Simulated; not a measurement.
Crystal: Mg3Sb2.

```
CELL_PARAMETERS angstrom
4.58200 0.00000 0.00000
-2.29100 3.96813 0.00000
0.00000 0.00000 7.24400
ATOMIC_POSITIONS crystal
Sb 0.66667 0.33333 0.76500
Sb 0.33333 0.66667 0.23500
Mg 0.00000 0.00000 0.00000
Mg 0.66667 0.33333 0.37000
Mg 0.33333 0.66667 0.63000
```

| Quantity | Value |
| --- | --- |
| Program | unnamed code |
| Task | relaxation of cell and atoms |
| Functional | r2SCAN |
| Potentials or basis | built-in PAW |
| Cutoff | 500 eV (not typed: the program's choice for these potentials) |
| k mesh | 7 × 7 × 4 |
| Occupations | fermi-dirac, width 0.05 eV |
| Spin | no spin polarisation |

At the start: volume 26.34 Å³/atom.

Q: How do energy, volume and symmetry change on relaxing?

A: It ends after 5 steps and the volume is 26.20 Å³/atom (-0.6 %); space group P-3m1 (No. 164, to 0.05 Å).

The path:
| step | energy change (eV) | largest force (eV/Å) | volume (Å³) |
| --- | --- | --- | --- |
| 1 | 0.0000 | 0.3393 | 131.71 |
| 2 | -0.0032 | 0.3290 | 130.84 |
| 3 | -0.0202 | 0.0232 | 131.14 |
| 4 | -0.0204 | 0.0065 | 130.98 |
| 5 | -0.0203 | 0.0064 | 130.98 |

Final structure:
```
Sb Mg
1.0
     4.56885    0.00000    0.00000
    -2.28443    3.95674    0.00000
     0.00000    0.00000    7.24515
Sb Mg
2 3
Direct
  0.66667 0.33333 0.77130
  0.33333 0.66667 0.22870
  0.00000 0.00000 0.00000
  0.66667 0.33333 0.36659
  0.33333 0.66667 0.63341
```

Caveat: the plane-wave basis is chosen anew once the cell has moved, so the energies of steps on either side of that aren't comparable; the PAW data sets come from PBE, with cores solved anew for the run's functional, which leaves a small shift of forces and pressure.

Time and hardware: the r2SCAN cell relaxation behind this (5 atoms in its input) took 64 s (wall time) on 2 threads of Intel Xeon at 2.5 GHz (Skylake/Cascade Lake), with a peak memory of 0.8 GiB. Command: `dft run input.yaml --threads 2 --pin off --max-ram 5632MiB --backend cpu --events-out ev --progress --plain --runs-dir out`. The host was shared, and the program was a development build.
